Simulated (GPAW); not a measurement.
# EuO (Fm-3m) in GPAW: further runs, part 2 of 2

GPAW 26.7.0. Earlier steps stand in the parts before.

### Step 3. Band structure, LDA, collinear spin, ferromagnetic start, spin-orbit coupling

run.py reads:

```python
import numpy as np
from ase.dft.bandgap import bandgap
from ase.io import read, write
from ase.units import GPa
from gpaw import GPAW, PW
from gpaw.spinorbit import soc_eigenstates

atoms = read('EuO.cif')
atoms.set_initial_magnetic_moments([7.0, 0.0])

calc = GPAW(mode=PW(800),
            xc='LDA',
            kpts={'size': (6, 6, 6), 'gamma': True},
            occupations={'name': 'fermi-dirac', 'width': 0.05},
            nbands=25,
            convergence={'density': 1e-05, 'energy': 1e-05},
            maxiter=150,
            txt='gpaw.txt')
atoms.calc = calc
energy = atoms.get_potential_energy()
forces = atoms.get_forces()
stress = atoms.get_stress()
calc.write('gs.gpw')
write('result.traj', atoms)
print(f'Energy: {energy:.6f} eV')
print('Forces (eV/A):')
print(forces.round(4))
print('Stress (GPa):', (stress / GPa).round(3))
print('Moments:', calc.get_magnetic_moments().round(3))
print('Fermi level:', round(calc.get_fermi_level(), 4), 'eV')
print(f'Gap: {bandgap(calc)[0]:.4f} eV, direct: {bandgap(calc, direct=True)[0]:.4f} eV')

path = atoms.cell.bandpath('GXWKGLUWLK,UX', npoints=80, eps=1e-4)
bs_calc = calc.fixed_density(kpts=path, symmetry='off', nbands=37,
                             convergence={'bands': 'CBM+6.0', 'eigenstates': 1e-6}, txt='bands.txt')
bs = bs_calc.band_structure()
bs.write('bs.json')
print(f'Gap on the path: {bandgap(bs_calc)[0]:.4f} eV')

soc = soc_eigenstates(bs_calc, theta=90, phi=0)
np.savetxt('soc_bands.dat', soc.eigenvalues(), fmt='%.4f')
mesh = soc_eigenstates('gs.gpw', theta=90, phi=0)
np.savetxt('soc_mesh.dat', mesh.eigenvalues(), fmt='%.4f')
print('Fermi level with spin-orbit coupling:', round(mesh.fermi_level, 4), 'eV')
```

EuO.cif reads:

```cif
data_EuO
_cell_length_a 3.63728657
_cell_length_b 3.63728657
_cell_length_c 3.63728657
_cell_angle_alpha 60.00000000
_cell_angle_beta 60.00000000
_cell_angle_gamma 60.00000000
_space_group_name_H-M_alt 'P1'
_space_group_name_Hall 'P 1'
_space_group_IT_number 1
loop_
_space_group_symop_operation_xyz
'x,y,z'
loop_
_atom_site_label
_atom_site_type_symbol
_atom_site_symmetry_multiplicity
_atom_site_Wyckoff_symbol
_atom_site_fract_x
_atom_site_fract_y
_atom_site_fract_z
_atom_site_occupancy
Eu1 Eu 1 a 0.0000000000 0.0000000000 0.0000000000 1
O1 O 1 a 0.5000000000 0.5000000000 0.5000000000 1
```

Potentials or basis: the program's PAW data sets (release 1.2.1) made for this functional, pw.

The run is started by

```
> OMP_NUM_THREADS=1 python run.py
```

It took 2.3 min on 1 thread of Arm Neoverse V1, shared host; peak memory 0.5 GiB.

The run converged. Its results:

- Free energy: -21.8406 eV
- Pressure: -12.5 GPa
- Band gap along the path: none (metal or under the smearing width)
- Net moment: 6.95 μB per cell
- Site moments: Eu +6.58; O -0.06 μB

Levels at the corners of the path, in eV from the Fermi level:
| point | band 20 | band 21 | band 22 | band 23 | band 24 | band 25 | band 26 | band 27 |
| --- | --- | --- | --- | --- | --- | --- | --- | --- |
| Γ | -0.39 | -0.34 | -0.16 | 0.00 | 0.09 | 0.26 | 1.46 | 1.50 |
| X | -0.58 | -0.52 | -0.40 | -0.34 | -0.27 | 0.03 | 3.29 | 3.67 |
| W | -0.55 | -0.39 | -0.29 | -0.23 | 1.80 | 1.80 | 1.99 | 1.99 |
| K | -0.52 | -0.40 | -0.30 | -0.20 | 0.64 | 0.88 | 3.31 | 3.65 |
| Γ | -0.39 | -0.34 | -0.16 | 0.00 | 0.09 | 0.26 | 1.46 | 1.50 |
| L | -0.52 | -0.34 | -0.29 | -0.19 | 2.17 | 2.76 | 3.25 | 3.65 |
| U | -0.52 | -0.40 | -0.30 | -0.20 | 0.64 | 0.88 | 3.31 | 3.65 |
| W | -0.55 | -0.39 | -0.29 | -0.23 | 1.80 | 1.80 | 1.99 | 1.99 |
| L | -0.52 | -0.34 | -0.29 | -0.19 | 2.17 | 2.76 | 3.25 | 3.65 |
| K | -0.52 | -0.40 | -0.30 | -0.20 | 0.64 | 0.88 | 3.31 | 3.65 |
| U | -0.52 | -0.40 | -0.30 | -0.20 | 0.64 | 0.88 | 3.31 | 3.65 |
| X | -0.58 | -0.52 | -0.40 | -0.34 | -0.27 | 0.03 | 3.29 | 3.67 |

Caveat: one-centre terms of the f shell are cut off; spin-orbit coupling was added after a scalar SCF, so levels and gaps hold it while energy, forces, pressure and moments don't; this program's spin-orbit splittings come out too wide for heavy elements; a cell with one magnetic atom can't hold antiferromagnetic order, which such compounds often take; without U or exact exchange the f levels are misplaced, which can close gaps and shift moments and volumes.

### Step 4. Band structure, r2SCAN, collinear spin, ferromagnetic start, spin-orbit coupling

run.py: that of step 3 with these lines changed.

```diff
@@ -1,4 +1,5 @@
 import numpy as np
+from ase import Atoms
 from ase.dft.bandgap import bandgap
-from ase.io import read, write
+from ase.io import write
 from ase.units import GPa
@@ -7,3 +8,9 @@
 
-atoms = read('EuO.cif')
+atoms = Atoms(['Eu', 'O'],
+              cell=[[0.0, 2.57195, 2.57195],
+                    [2.57195, 0.0, 2.57195],
+                    [2.57195, 2.57195, 0.0]],
+              scaled_positions=[[0.0, 0.0, 0.0],
+                                [0.5, 0.5, 0.5]],
+              pbc=True)
 atoms.set_initial_magnetic_moments([7.0, 0.0])
@@ -11,3 +18,3 @@
 calc = GPAW(mode=PW(800),
-            xc='LDA',
+            xc='MGGA_X_R2SCAN+MGGA_C_R2SCAN',
             kpts={'size': (6, 6, 6), 'gamma': True},
@@ -39,5 +46,5 @@
 
-soc = soc_eigenstates(bs_calc, theta=90, phi=0)
+soc = soc_eigenstates(bs_calc, theta=0, phi=0, ignore_xc_potential=True)
 np.savetxt('soc_bands.dat', soc.eigenvalues(), fmt='%.4f')
-mesh = soc_eigenstates('gs.gpw', theta=90, phi=0)
+mesh = soc_eigenstates('gs.gpw', theta=0, phi=0, ignore_xc_potential=True)
 np.savetxt('soc_mesh.dat', mesh.eigenvalues(), fmt='%.4f')
```

Potentials or basis: GPAW PAW data sets (gpaw-data 1.2.1), pw.

The run is started by

```
> OMP_NUM_THREADS=1 python run.py
```

Wall time 6.9 min (1 thread of Arm Neoverse V1, shared host); peak memory 1.3 GiB.

Results (log left out):

* Free energy: -36.1096 eV
* Pressure: -5.0 GPa
* Band gap along the path: none (metal or under the smearing width)
* Net moment: 6.98 μB per cell
* Site moments: Eu +6.64; O -0.08 μB

Levels at the corners of the path, in eV from the Fermi level:
| point | band 21 | band 22 | band 23 | band 24 | band 25 | band 26 |
| --- | --- | --- | --- | --- | --- | --- |
| Γ | -0.15 | -0.13 | -0.07 | 0.08 | 1.01 | 1.72 |
| X | -0.38 | -0.29 | -0.18 | -0.18 | -0.17 | 3.67 |
| W | -0.39 | -0.34 | -0.26 | 2.00 | 2.01 | 2.54 |
| K | -0.43 | -0.34 | -0.24 | 0.80 | 1.32 | 3.93 |
| Γ | -0.15 | -0.13 | -0.07 | 0.08 | 1.01 | 1.72 |
| L | -0.43 | -0.31 | -0.22 | 2.41 | 3.18 | 4.46 |
| U | -0.40 | -0.29 | -0.25 | 0.78 | 1.32 | 3.94 |
| W | -0.39 | -0.34 | -0.26 | 2.00 | 2.01 | 2.54 |
| L | -0.43 | -0.31 | -0.22 | 2.41 | 3.18 | 4.46 |
| K | -0.43 | -0.34 | -0.24 | 0.80 | 1.32 | 3.93 |
| U | -0.40 | -0.29 | -0.25 | 0.78 | 1.32 | 3.94 |
| X | -0.38 | -0.29 | -0.18 | -0.18 | -0.17 | 3.67 |

Caveat: one-centre terms of the f shell are cut off; spin-orbit coupling was added after a scalar SCF, so levels and gaps hold it while energy, forces, pressure and moments don't; this program's spin-orbit splittings come out too wide for heavy elements; the PAW data sets were made with another functional, which shifts forces and pressure a little; a cell with one magnetic atom can't hold antiferromagnetic order, which such compounds often take; without U or exact exchange the f levels are misplaced, which can close gaps and shift moments and volumes. The state reached can hang on the start; a lower one may exist.

### Step 5. The runs side by side

| task | level | potentials or basis | spin | band path | band points | spin axis theta (degrees) | spin axis phi (degrees) | pressure (GPa) | moment (μB) |
| --- | --- | --- | --- | --- | --- | --- | --- | --- | --- |
| equation of state | PBE+D3 | GPAW PAW data sets (gpaw-data 1.2.1), pw | collinear, ferromagnetic start | - | - | - | - | - | - |
| band structure | LDA | the program's PAW data sets (release 1.2.1) made for this functional, pw | collinear, ferromagnetic start, SOC | GXWKGLUWLK,UX | 80 | 90 | 0 | -12.5 | 6.95 |
| band structure | r2SCAN | GPAW PAW data sets (gpaw-data 1.2.1), pw | collinear, ferromagnetic start, SOC | GXWKGLUWLK,UX | 80 | 0 | 0 | -5.0 | 6.98 |

Alike in all rows: cell as given; k mesh 6 × 6 × 6; cutoff (eV) 800; smearing fermi-dirac 0.05 eV.

Caveats: one-centre terms of the f shell are cut off; without U or exact exchange the f levels are misplaced, which can close gaps and shift moments and volumes; spin-orbit coupling was added after a scalar SCF, so levels and gaps hold it while energy, forces, pressure and moments don't (some runs); this program's spin-orbit splittings come out too wide for heavy elements (some runs); a cell with one magnetic atom can't hold antiferromagnetic order, which such compounds often take (some runs); spin-orbit coupling is left out, which moves the levels of the heavy elements (some runs).

Absolute energies hang on the potentials; compare differences alone.

### Step 6. Against experiment

Step 3. A measured gap of EuO is 1.115 eV (optical; 300 K; a printed reference work, monograph); the calculated 0.00 eV misses it by -1.11 eV. So large a miss can be the level of theory's own, or it may mean another phase, state or a wrong row. The value is that of LDA, without temperature or zero-point motion. Semilocal functionals fall short of measured gaps as a rule. The run's magnetic order (collinear spin, ferromagnetic start, spin-orbit coupling) needn't be the measured crystal's.

Step 4. Against the measured gap of EuO, 1.115 eV (optical; 300 K; a printed reference work, monograph), the calculated 0.00 eV is off by -1.11 eV. So large a miss can be the level of theory's own, or it may mean another phase, state or a wrong row. The value is that of r2SCAN, without temperature or zero-point motion. The run's magnetic order (collinear spin, ferromagnetic start, spin-orbit coupling) needn't be the measured crystal's.
